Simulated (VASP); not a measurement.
# Al2O3 (R-3) in VASP: settings compared

The runs below take Al2O3 through relaxation of cell and atoms, atomic charges, with BLYP+D3, PBE.

All numbers are computed with VASP 6.6.1; they aren't measurements. Logs are shortened: lines on timing, memory, paths and dates and some standing lists are left out, and cuts for length are marked.

### Step 1. The crystal as given

The structure is trigonal, space group R-3 (No. 148). Conventional cell: a = 4.798 Å, b = 4.798 Å, c = 13.388 Å, α = 90.00°, β = 90.00°, γ = 120.00°. Al (site symmetry 3) has 6 O at 1.83 to 2.00 Å as nearest neighbours. Al (site symmetry -3) has 6 O at 1.92 Å as nearest neighbours. Around Al (site symmetry -3) lie 6 O at 1.91 Å. Around O (site symmetry 1) lie 4 Al at 1.83 to 2.00 Å.

Measurements of this composition are mostly on another form, of space group No. 167.

### Step 2. Relaxation of cell and atoms, BLYP+D3

Input file INCAR:

```
  AGGAC = 1.0
  AGGAX = 1.0
  ALDAC = 0.0
  ALDAX = 1.0
  ALGO = Normal
  EDIFF = 1E-7
  EDIFFG = -0.01
  ENCUT = 600
  GGA = B5
  IBRION = 2
  ISIF = 3
  ISMEAR = -1
  IVDW = 11
  LASPH = T
  LCHARG = F
  LREAL = F
  LWAVE = F
  NELM = 100
  NSW = 60
  PREC = Accurate
  SIGMA = 0.05
  VDW_S6 = 1.0
  VDW_S8 = 1.682
  VDW_SR = 1.094
  VDW_SR8 = 1.0
```

Input file KPOINTS:

```
k-points
0
Gamma
  7 7 7
```

Input file POSCAR:

```
Al2O3
1.0
    2.3988000139      1.3849478338      4.4627087000
   -2.3988000139      1.3849478338      4.4627087000
    0.0000000000     -2.7698956675      4.4627087000
Al O
4 6
Direct
    0.6931981500      0.6931981500      0.6931981500
    0.3068018500      0.3068018500      0.3068018500
    0.5000000000      0.5000000000      0.5000000000
    0.0000000000      0.0000000000      0.0000000000
    0.1079725200      0.3960377100      0.7203614700
    0.2796385300      0.8920274800      0.6039622900
    0.6039622900      0.2796385300      0.8920274800
    0.3960377100      0.7203614700      0.1079725200
    0.7203614700      0.1079725200      0.3960377100
    0.8920274800      0.6039622900      0.2796385300
```

Potentials or basis: VASP PAW PBE potentials, release 64 (Al, O).

Run with:

```console
$ cat potpaw_PBE.64/Al/POTCAR potpaw_PBE.64/O/POTCAR > POTCAR
$ mpirun -np 1 vasp_std > vasp.out
```

OUTCAR:

```text
EDIFF = 1E-7
   EDIFFG = -0.01
   ENCUT = 600
   GGA = B5
   IBRION = 2
   ISIF = 3
   ISMEAR = -1
   IVDW = 11
   LASPH = T
   LREAL = F
   NELM = 100
   NSW = 60
   PREC = Accurate
 IVDW          = 11

 ion  position               nearest neighbor table
   1  0.693  0.693  0.693-   5 1.83   8 1.83   9 1.83  10 2.00   6 2.00   7 2.00   3 2.59   4 2.79
                             4 2.79   4 2.79   2 2.86   2 2.86   2 2.86   3 3.35   3 3.35   3 3.35
   2  0.307  0.307  0.307-  10 1.83   7 1.83   6 1.83   5 2.00   9 2.00   8 2.00   3 2.59   4 2.79
                             4 2.79   4 2.79   1 2.86   1 2.86   1 2.86   3 3.35   3 3.35   3 3.35
   3  0.500  0.500  0.500-   7 1.92   8 1.92   6 1.92   9 1.92   5 1.92  10 1.92   1 2.59   2 2.59
                             2 3.35   1 3.35   2 3.35   2 3.35   1 3.35   1 3.35
   4  0.000  0.000  0.000-   7 1.91   8 1.91   6 1.91   9 1.91   5 1.91  10 1.91   1 2.79   1 2.79
                             2 2.79   2 2.79   1 2.79   2 2.79
   5  0.108  0.396  0.720-   1 1.83   4 1.91   3 1.92   2 2.00
   6  0.280  0.892  0.604-   2 1.83   4 1.91   3 1.92   1 2.00
   7  0.604  0.280  0.892-   2 1.83   4 1.91   3 1.92   1 2.00
   8  0.396  0.720  0.108-   1 1.83   4 1.91   3 1.92   2 2.00
   9  0.720  0.108  0.396-   1 1.83   4 1.91   3 1.92   2 2.00
  10  0.892  0.604  0.280-   2 1.83   4 1.91   3 1.92   1 2.00

  LATTYP: Found a trigonal (rhomboedric) cell.
 ALAT       =     5.2524366679
 COS(alpha) =     0.5828459811

  Lattice vectors:

 A1 = (   2.3988000139,   1.3849478338,   4.4627087000)
 A2 = (  -2.3988000139,   1.3849478338,   4.4627087000)
 A3 = (   0.0000000000,  -2.7698956675,   4.4627087000)

Analysis of symmetry for initial positions (statically):
=====================================================================
 Subroutine PRICEL returns:
 Original cell was already a primitive cell.

 Routine SETGRP: Setting up the symmetry group for a
 trigonal (rhombohedral) supercell.

 Subroutine GETGRP returns: Found  6 space group operations
 (whereof  6 operations were pure point group operations)
 out of a pool of 12 trial point group operations.

The static configuration has the point symmetry S_6 .

Analysis of symmetry for dynamics (positions and initial velocities):
=====================================================================
 Subroutine PRICEL returns:
 Original cell was already a primitive cell.

 Routine SETGRP: Setting up the symmetry group for a
 trigonal (rhombohedral) supercell.

 Subroutine GETGRP returns: Found  6 space group operations
 (whereof  6 operations were pure point group operations)
 out of a pool of 12 trial point group operations.

The dynamic configuration has the point symmetry S_6 .

 Subroutine INISYM returns: Found  6 space group operations
 (whereof  6 operations are pure point group operations),
 and found     1 'primitive' translations

----------------------------------------------------------------------------------------

                                     Primitive cell

  volume of cell :      88.9564

  direct lattice vectors                    reciprocal lattice vectors
     2.398800014  1.384947834  4.462708700     0.208437551  0.120341476  0.074693052
    -2.398800014  1.384947834  4.462708700    -0.208437551  0.120341476  0.074693052
     0.000000000 -2.769895668  4.462708700     0.000000000 -0.240682952  0.074693052

  length of vectors
     5.252436668  5.252436668  5.252436668     0.252006618  0.252006618  0.252006618

  position of ions in fractional coordinates (direct lattice)
     0.693198150  0.693198150  0.693198150
     0.306801850  0.306801850  0.306801850
     0.500000000  0.500000000  0.500000000
     0.000000000  0.000000000  0.000000000
     0.107972520  0.396037710  0.720361470
     0.279638530  0.892027480  0.603962290
     0.603962290  0.279638530  0.892027480
     0.396037710  0.720361470  0.107972520
     0.720361470  0.107972520  0.396037710
     0.892027480  0.603962290  0.279638530

  ion indices of the primitive-cell ions
   primitive index   ion index
                 1           1
                 2           2
                 3           3
                 4           4
                 5           5
                 6           6
                 7           7
                 8           8
                 9           9
                10          10

----------------------------------------------------------------------------------------

 KPOINTS: k-points

Automatic generation of k-mesh.
 Grid dimensions read from file:
 generate k-points for:    7    7    7

 Generating k-lattice:

  Cartesian coordinates                     Fractional coordinates (reciprocal lattice)
     0.029776793  0.017191639  0.010670436     0.142857143  0.000000000  0.000000000
    -0.029776793  0.017191639  0.010670436     0.000000000  0.142857143  0.000000000
     0.000000000 -0.034383279  0.010670436    -0.000000000 -0.000000000  0.142857143

  Length of vectors
     0.036000945  0.036000945  0.036000945

  Shift w.r.t. Gamma in fractional coordinates (k-lattice)
     0.000000000  0.000000000  0.000000000

 Subroutine IBZKPT returns following result:
 ===========================================

 Found     60 irreducible k-points:

 Following reciprocal coordinates:
            Coordinates               Weight
  0.000000  0.000000  0.000000      1.000000
  0.142857  0.000000 -0.000000      6.000000
  0.285714  0.000000 -0.000000      6.000000
  0.428571  0.000000 -0.000000      6.000000
  0.142857  0.142857 -0.000000      6.000000
  0.285714  0.142857 -0.000000      6.000000
[... 16 lines left out ...]
  0.142857  0.142857  0.142857      2.000000
  0.285714  0.142857  0.142857      6.000000
 [... further k-points ...]
   k-points           NKPTS =     60   k-points in BZ     NKDIM =     60   number of bands    NBANDS=     30
   number of dos      NEDOS =    301   number of ions     NIONS =     10
   total plane-waves  NPLWV =  74088
   dimension x,y,z NGX =    42 NGY =   42 NGZ =   42
   dimension x,y,z NGXF=    84 NGYF=   84 NGZF=   84
   ions per type =               4   6
   NGX,Y,Z   is equivalent  to a cutoff of  13.29, 13.29, 13.29 a.u.
   NGXF,Y,Z  is equivalent  to a cutoff of  26.59, 26.59, 26.59 a.u.
 SYSTEM =  unknown system
   PREC   = accura    normal or accurate (medium, high low for compatibility)
   ISTART =      0    job   : 0-new  1-cont  2-samecut
   ICHARG =      2    charge: 1-file 2-atom 10-const
   ISPIN  =      1    spin polarized calculation?
   LNONCOLLINEAR =      F non collinear calculations
   LSORBIT =      F    spin-orbit coupling
   LASPH  =      T    aspherical Exc in radial PAW
   ENCUT  =  600.0 eV  44.10 Ry    6.64 a.u.  10.49 10.49 10.49*2*pi/ulx,y,z
   NELM   =    100;   NELMIN=  2; NELMDL= -5     # of ELM steps
   EDIFF  = 0.1E-06   stopping-criterion for ELM
   LREAL  =      F    real-space projection
   EDIFFG = -.1E-01   stopping-criterion for IOM
   NSW    =     60    number of steps for IOM
   IBRION =      2    ionic relax: 0-MD 1-quasi-New 2-CG
   NFREE  =      1    steps in history (QN), initial steepest desc. (CG)
   ISIF   =      3    stress and relaxation
   ISYM   =      2    0-nonsym 1-usesym 2-fastsym
   POTIM  = 0.5000    time-step for ionic-motion
   TEBEG  =    0.0;   TEEND  =   0.0 temperature during run
   PSTRESS=    0.0 pullay stress
   NELECT =      48.0000    total number of electrons
   NUPDOWN=      -1.0000    fix difference up-down
   EMIN   =  10.00;   EMAX   =-10.00  energy-range for DOS
   EFERMI =   0.00;   METHOD = LEGACY
   ISMEAR =    -1;   SIGMA  =   0.05  broadening in eV -4-tet -1-fermi 0-gaus
   EFERMI_NEDOS =   21; number of points for ismear=-14 and -15
   IALGO  =     38    algorithm
   IMIX   =      4    mixing-type and parameters
     AMIX     =   0.40;   BMIX     =  1.00
     AMIX_MAG =   1.60;   BMIX_MAG =  1.00
  volume/ion in A,a.u.               =       8.90        60.03
  Fermi-wavevector in a.u.,A,eV,Ry     =   1.332793  2.518614 24.168548  1.776338
  Thomas-Fermi vector in A             =   2.461701
   LORBIT       =      0    0 simple, 1 ext, 2 COOP (PROOUT), +10 PAW based schemes
   GGA     = B5    functional components
   LHFCALC =     F    Hartree Fock is set to
   AEXX    =    0.0000 exact exchange contribution
   IVDW    =    11    specifies the selected vdW correction
   LEPSILON=     F    determine dielectric tensor
   LRPA    =     F    only Hartree local field effects (RPA)
 conjugate gradient relaxation of ions
 non-spin polarized calculation
  energy-cutoff  :      600.00
  volume of cell :       88.96
 maximum number of plane-waves:      3000
 NGX is ok and might be reduce to    42
   NGX = 21   NGY = 21   NGZ = 21

--------------------------------------- Ionic step        1  -------------------------------------------

 number of electron      47.9999995 magnetization

 Free energy of the ion-electron system (eV)
  ---------------------------------------------------
  ext. energy  EPLUGINS =         0.00000000
  ---------------------------------------------------
  free energy    TOTEN  =       -70.48962115 eV

  energy without entropy =      -70.48962115  energy(sigma->0) =      -70.48962115

------------------------ aborting loop because EDIFF is reached ----------------------------------------

 Edisp (eV)   -2.83473

 E8    (eV) :    -1.7714

  FORCE on cell =-STRESS in cart. coord.  units (eV):
  Direction    XX          YY          ZZ          XY          YZ          ZX
  --------------------------------------------------------------------------------------
  -------------------------------------------------------------------------------------
  Total       3.57854     3.57854     2.64926    -0.00000     0.00000     0.00000
  in kB      64.45247    64.45247    47.71533    -0.00000     0.00000     0.00000
  external pressure =       58.87 kB  Pullay stress =        0.00 kB
[... 365 lines left out ...]
  energy  without entropy=      -73.3733622782  energy(sigma->0) =      -73.37336228

--------------------------------------- Ionic step        9  -------------------------------------------

 number of electron      47.9999998 magnetization

 Free energy of the ion-electron system (eV)
  ---------------------------------------------------
  ext. energy  EPLUGINS =         0.00000000
  ---------------------------------------------------
  free energy    TOTEN  =       -70.60515916 eV

  energy without entropy =      -70.60515916  energy(sigma->0) =      -70.60515916

 E-fermi :   6.7339     XC(G=0): -10.7309

 val. band max:        5.5635875634   @ k =  -0.1429   0.1429   0.0000
 cond. band min:      11.5507694134   @ k =   0.0000   0.0000   0.0000
 fundamental gap:      5.9871818500
 Fermi energy:         6.7339016055

 k-point     1 :       0.0000    0.0000    0.0000
  band No.  band energies     occupation
      1     -13.3631      2.00000
      2     -11.0860      2.00000
      3     -10.7851      2.00000
      4     -10.7851      2.00000
      5     -10.7664      2.00000
      6     -10.7664      2.00000
[... 781 lines left out ...]
     29      17.0159      0.00000
     30      17.2252      0.00000

 [... further k-points ...]

------------------------ aborting loop because EDIFF is reached ----------------------------------------

 Edisp (eV)   -2.76833

 E8    (eV) :    -1.7268

  FORCE on cell =-STRESS in cart. coord.  units (eV):
  Direction    XX          YY          ZZ          XY          YZ          ZX
  --------------------------------------------------------------------------------------
  -------------------------------------------------------------------------------------
  Total       0.05068     0.05068     0.02299    -0.00000     0.00000     0.00000
  in kB       0.89327     0.89327     0.40528    -0.00000     0.00000     0.00000
  external pressure =        0.73 kB  Pullay stress =        0.00 kB
[... 25 lines left out ...]
  FREE ENERGIE OF THE ION-ELECTRON SYSTEM (eV)
  ---------------------------------------------------
  free  energy   TOTEN  =       -73.3734926912 eV

  energy  without entropy=      -73.3734926912  energy(sigma->0) =      -73.37349269

 reached required accuracy - stopping structural energy minimisation
```

It took 24 min on 1 thread of Intel Xeon Platinum 8375C at 2.90GHz (Ice Lake), shared host; peak memory 0.38 GiB.

What came out:

| Property | Result |
| --- | --- |
| Free energy | -73.3735 eV |
| Relaxed volume | 9.09 Å³/atom |
| Relaxed cell | a = 5.281 Å, b = 5.281 Å, c = 5.281 Å, α = 54.54°, β = 54.54°, γ = 54.54° |
| Space group after relaxing (to 0.05 Å) | R-3 (No. 148) |
| Energy gained by relaxing | 4.9 meV/atom |
| Ionic steps | 9 |
| Pressure after relaxing | 0.1 GPa |
| Largest force after relaxing | 0.009 eV/Å |
| Band gap on the k mesh | 5.99 eV, indirect (least direct gap 6.00 eV) |
| Dispersion energy per atom | -0.277 eV |

Forces on the atoms (eV/Å):
```
Al   0.000  0.000  0.006
Al   0.000  0.000 -0.006
Al   0.000  0.000  0.000
Al   0.000  0.000  0.000
O    0.007 -0.005 -0.003
O   -0.001 -0.009  0.003
O    0.008  0.004  0.003
O   -0.008 -0.004 -0.003
O    0.001  0.009 -0.003
O   -0.007  0.005  0.003
```

Step by step:
| step | energy change (eV) | largest force (eV/Å) | pressure (GPa) | volume (Å³) |
| --- | --- | --- | --- | --- |
| 1 | 0.0000 | 0.3222 | 5.89 | 88.96 |
| 2 | -0.0004 | 0.3204 | -5.69 | 93.23 |
| 3 | -0.0462 | 0.1303 | -0.19 | 91.06 |
| 4 | -0.0462 | 0.1302 | -0.07 | 91.02 |
| 5 | -0.0485 | 0.0559 | -0.02 | 91.01 |
| 6 | -0.0485 | 0.0481 | -0.01 | 91.01 |
| 7 | -0.0490 | 0.0215 | -0.11 | 91.00 |
| 8 | -0.0490 | 0.0193 | -0.14 | 91.00 |
| 9 | -0.0491 | 0.0092 | 0.07 | 90.89 |

Final structure:
```cif
data_structure
_symmetry_space_group_name_H-M 'P 1'
_symmetry_Int_Tables_number 1
_cell_length_a 5.2810
_cell_length_b 5.2810
_cell_length_c 5.2810
_cell_angle_alpha 54.542
_cell_angle_beta 54.542
_cell_angle_gamma 54.542
_cell_volume 90.89
loop_
_atom_site_label
_atom_site_type_symbol
_atom_site_fract_x
_atom_site_fract_y
_atom_site_fract_z
_atom_site_occupancy
Al1 Al 0.69436 0.69436 0.69436 1
Al2 Al 0.30564 0.30564 0.30564 1
Al3 Al 0.50000 0.50000 0.50000 1
Al4 Al 0.00000 0.00000 0.00000 1
O1 O 0.10683 0.39737 0.72214 1
O2 O 0.27786 0.89317 0.60263 1
O3 O 0.60263 0.27786 0.89317 1
O4 O 0.39737 0.72214 0.10683 1
O5 O 0.72214 0.10683 0.39737 1
O6 O 0.89317 0.60263 0.27786 1
```

Caveat: the PAW data sets were made with another functional, which shifts forces and pressure a little; an odd mesh through Γ misses points on the zone boundary, where band edges often lie.

### Step 3. Atomic charges, PBE

Input file INCAR:

```
SYSTEM = Al2O3
PREC = Accurate ; ENCUT = 520
EDIFF = 1E-6 ; ISMEAR = 0
SIGMA = 0.02 ; LREAL = .FALSE.
LASPH = .TRUE. ; NELM = 100
ALGO = Normal ; ISIF = 2
LWAVE = .FALSE. ; LCHARG = .TRUE.
GGA = PE ; LORBIT = 10
LELF = .TRUE. ; LVHAR = .TRUE.
```

Input file KPOINTS:

```
regular mesh
0
G
  5 5 5
  0 0 0
```

POSCAR is that of step 2.

Potentials or basis: VASP PAW PBE potentials, release 64 (Al, O).

Run with:

```console
$ cat potpaw_PBE.64/Al/POTCAR potpaw_PBE.64/O/POTCAR > POTCAR
$ mpirun -np 1 vasp_std > vasp.out
```

Run time: 1.8 min. Hardware: 1 thread of Intel Xeon Platinum 8259CL at 2.50GHz (Skylake/Cascade Lake), shared host; peak memory 0.24 GiB.

Results (log left out):

- Free energy: -74.0769 eV
- Pressure: 8.0 GPa
- Largest force: 0.246 eV/Å
- Band gap on the k mesh: 6.07 eV, indirect (least direct gap 6.09 eV)
- Valence electrons inside the program's atomic spheres: Al 0.75, 0.68, 0.71; O 5.19

Forces in eV/Å, atoms in the order of the input:
```
Al   0.000  0.000  0.067
Al   0.000  0.000 -0.067
Al   0.000  0.000  0.000
Al   0.000  0.000  0.000
O    0.026 -0.086  0.229
O   -0.062 -0.066 -0.229
O    0.088 -0.021 -0.229
O   -0.088  0.021  0.229
O    0.062  0.066  0.229
O   -0.026  0.086 -0.229
```

Stress tensor (GPa, compression positive):
```
8.08 0.00 0.00
0.00 8.08 0.00
0.00 0.00 7.73
```

Levels at points of the mesh, in eV from the valence-band top:
```csv
k point,band 20,band 21,band 22,band 23,band 24,band 25,band 26,band 27,band 28,band 29
"(0.00, 0.00, 0.00)",-0.77,-0.77,-0.04,-0.02,-0.02,6.07,9.02,10.90,11.72,11.72
```

Caveat: an odd mesh through Γ misses points on the zone boundary, where band edges often lie.
